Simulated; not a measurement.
# What DFT gives for BBr3

```
B Br
1.0
     6.48415    0.00000    0.00000
    -3.24207    5.61544    0.00000
     0.00000    0.00000    6.90383
B Br
2 6
Direct
  0.33330 0.66670 0.25000
  0.66660 0.33330 0.75000
  0.04715 0.36314 0.25000
  0.68401 0.04715 0.75000
  0.63686 0.68401 0.25000
  0.95285 0.63686 0.75000
  0.31599 0.95285 0.25000
  0.36314 0.31599 0.75000
```

Level: r2SCAN, no spin polarisation; 500 eV; 5×5×4 Γ-centred mesh; fermi-dirac occupations (width 0.1 eV); the program, fixed geometry.

Stress: The pressure is -0.5 GPa (compression positive), so with the atoms held at these fractions the cell is close to zero pressure. The principal stresses -0.9, -0.9, 0.3 GPa differ, so its shape would change too.
Forces: The largest is on Br4 (and as large on other atoms): 0.32 eV/Å, components (-0.17, 0.27, 0.00). It makes 0° with the line to a nearest neighbour, B2 at 1.91 Å, pointing towards it.
Band edges: Within 0.7 eV of the edges, the states project mainly on Br p (99 %) below the gap and on B p (65 %) and Br p (28 %) above it.
Charges: Bader charges in e: B +1.69, Br -0.56. In the mean B gives up most and Br takes most.
Electronic structure: The gap is 4.07 eV, indirect (the least direct gap found is 4.41 eV).

Origin: a database entry at a rescaled volume.

Cost: the run behind this (8 atoms in its input) took 86 s (wall time) on one thread (processor not recorded). The program was a development build.
